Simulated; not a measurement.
Crystal: Te2Pd (Merenskyite).

```
Te Pd
1.0
     4.03650    0.00000    0.00000
    -2.01825    3.49571    0.00000
     0.00000    0.00000    5.12620
Te Pd
2 1
Cartesian
  2.0183 1.1652 3.8446
  0.0000 2.3305 1.2815
  0.0000 0.0000 0.0000
```

```yaml
Program: an electronic-structure code
Task: relaxation of cell and atoms
Functional: PBE
Potentials_or_basis: built-in PAW
Cutoff: "420 eV (not typed: the program's choice for these potentials)"
k_mesh: 8 × 8 × 5
Occupations: fermi-dirac, width 0.05 eV
Spin: no spin polarisation
```

At the start: volume 24.11 Å³/atom.

**Question.** Where does the relaxation end?

**Answer.** It ends after 5 steps and the volume is 25.33 Å³/atom (+5.0 %); space group P-3m1 (No. 164, to 0.05 Å).

Step by step:
```csv
step,energy change (eV),largest force (eV/Å),volume (Å³)
1,0.0000,0.9428,72.33
2,-0.1226,0.1069,77.33
3,-0.1282,0.0133,76.06
4,-0.1282,0.0068,75.98
5,-0.1290,0.0067,75.98
```

Final structure:
```yaml
crystal:
  lattice:
    - [4.10183, 0.00000, 0.00000]
    - [-2.05091, 3.55229, 0.00000]
    - [0.00000, 0.00000, 5.21437]
  atoms:
    - { symbol: Te, position: [0.66667, 0.33333, 0.73755] }
    - { symbol: Te, position: [0.33333, 0.66667, 0.26245] }
    - { symbol: Pd, position: [0.00000, 0.00000, 0.00000] }
```

Caveat: the plane-wave basis is chosen anew once the cell has moved, so the energies of steps on either side of that aren't comparable.

Cost: the PBE cell relaxation behind this (3 atoms in its input) took 15 s on 2 threads of Arm Neoverse V1, with a peak memory of 0.41 GiB. The command was `dft run input.yaml --threads 2 --pin off --max-ram 5632MiB --backend cpu --events-out ev --progress --plain --runs-dir out`. The host was shared, so the time is rough. The program was a development build.
